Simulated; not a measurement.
## TiS: a film clamped to a substrate

Level of theory: DFT PBE, scalar-relativistic, plane waves, PAW. Cutoff 420 eV, Γ-centred 18×18×14 k-points, Gaussian smearing of 0.15 eV. No spin polarisation. Energies are free energies at this smearing, counted from the undisturbed cell; pressure is positive in compression.

Zero of the scan (as given, not relaxed at this level; it stands at 0.2 GPa, and it needn't be the usual structure):

```yaml
crystal:
  lattice:
    - [3.26717, 0.00000, 0.00000]
    - [-1.63359, 2.82945, 0.00000]
    - [0.00000, 0.00000, 3.21706]
  atoms:
    - { symbol: Ti, position: [0.66667, 0.33333, 0.00000] }
    - { symbol: S, position: [0.00000, 0.00000, 0.50000] }
```

The cell (2 atoms, V0 = 29.74 Å³) is strained by p along both x and y and by q along z, fractional coordinates fixed. τp = (1/V0) ∂E/∂p = (σxx + σyy)(1 + p)(1 + q) and τq = (1/V0) ∂E/∂q = σzz(1 + p)², with tension positive.

| p | q | ΔE (meV/atom) | τp (GPa) | τq (GPa) |
| --- | --- | --- | --- | --- |
| 0.000 | 0.000 | 0.00 | -0.28 | -0.25 |
| -0.030 | 0.000 | 28.39 | -20.84 | -6.15 |
| 0.030 | 0.000 | 23.13 | 16.28 | 4.40 |
| 0.000 | -0.030 | 15.15 | -5.92 | -10.96 |
| 0.000 | 0.030 | 12.07 | 4.57 | 8.65 |

Problem. Get the second derivatives of the energy density.

Solution. Central differences give A = ∂τp/∂p = 619 GPa (C11 + C22 + 2 C12), C = ∂τq/∂q = 327 GPa (C33) and the cross term B = ∂τq/∂p = 176 GPa (C13 + C23); ∂τp/∂q = 175 GPa must equal B, and any difference shows higher-order terms. Steps this large leave an error of some per cent of A or C in all of these, which can swamp a small B. The ions are clamped.

Problem. A film of this crystal grows with z along the normal on a substrate that imposes p. How does its thickness respond, and what does the misfit cost?

Solution. Count p and q from the stress-free cell. A free surface needs τq = 0, so q = −(B/C) p = -0.54 p. The energy density left is (A − B²/C) p²/2 = M p², with the biaxial modulus M = 262 GPa; a misfit of 1 % costs 2.43 meV/atom, against 2.87 meV/atom if the thickness were held.

At p = 0.030 the energies along q are 24.3 (q = -0.030), 23.1 (q = 0.000), 47.2 (q = 0.030) meV/atom.

Problem. Does the linear rule hold at this misfit?

Solution. A parabola through the lowest point and its neighbours has its minimum at q = -0.014, 20.5 meV/atom. With the stress left in the starting cell, τp0 and τq0, linear elasticity gives q = −(τq0 + Bp)/C = -0.015 and E = V0(τp0 p + τq0 q + Ap²/2 + Bpq + Cq²/2)/N = 21.5 meV/atom. The two agree within a tenth in energy.

In a metal these slopes depend on the k mesh and the smearing.

Cost: 14 of the runs behind this (PBE single point; inputs of 2 atoms) took 3.9 to 5.8 s of wall time each (median 4.3 s), on one thread (processor not recorded). The program was a development build.
